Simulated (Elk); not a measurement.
Along the shortest SmZn bond

```
Sm Zn
1.0
     3.62200    0.00000    0.00000
     0.00000    3.62200    0.00000
     0.00000    0.00000    3.62200
Sm Zn
1 1
Direct
  0.00000 0.00000 0.00000
  0.50000 0.50000 0.50000
```

Atoms are numbered in the order listed.

Conventional cell: a = 3.622 Å, b = 3.622 Å, c = 3.622 Å, α = 90.00°, β = 90.00°, γ = 90.00°. Sm (atom 1) is surrounded by 8 Zn at 3.14 Å. Around Zn (atom 2) lie 8 Sm at 3.14 Å.

The geometry is COD entry 1527550, unchecked; take it as a test cell.

Where the f shell is localised, expect the real compound to differ from this run without U.

Runs of this kind can end on a higher state of the open shell or of the magnetic order, so this needn't be the ground state of the method.

Spin–orbit coupling is left out, though it moves levels of the heavy atoms by tenths of an eV or more.

The calculation used Elk 11.2.3 with local patches, DFT, PBE, all-electron APW+lo, Dirac cores, scalar-relativistic bands.

Settings: a Γ-centred 9×9×9 k mesh, Fermi–Dirac smearing of 0.0272 eV, R·Kmax = 8 on the mean sphere radius, lmax = 10, spin-polarised from start moments Sm1 up, ending with a cell moment of 6.03 μB; no run of a second program bears this one out, and levels, gaps and moments can depend on Elk's basis and start.

The line runs from the nucleus of Zn2 to its nearest neighbour, Sm1 or a periodic image of it, 3.137 Å away.

Sphere radii: Sm 2.80, Zn 2.40 bohr.

The ELF can kink where the line crosses a sphere's surface.

Q: What are the place and value of the density minimum between the two nuclei?

A: 0.15 e/Å³, about 1.54 Å from Zn2, where the ELF is 0.15.

The profile (rows next to the minimum left out):

```
x (Å)  density (e/Å³)   ELF  spin density (μB/Å³)
0.106             504  0.78                -0.031
0.319              36  0.75               -0.0122
0.532            5.86  0.56              -0.00308
0.744            1.15  0.23             -0.000838
0.957           0.399  0.18                 0.002
2.020           0.477  0.44                0.0789
2.233            1.29  0.68                 0.244
2.446            3.43  0.55                 0.865
2.658              13  0.42                  3.51
2.871            96.7  0.67                  13.8
```

Time and hardware: the Elk run behind this (2 atoms in its input) needed 1.9 min of wall time on one thread (processor not recorded).
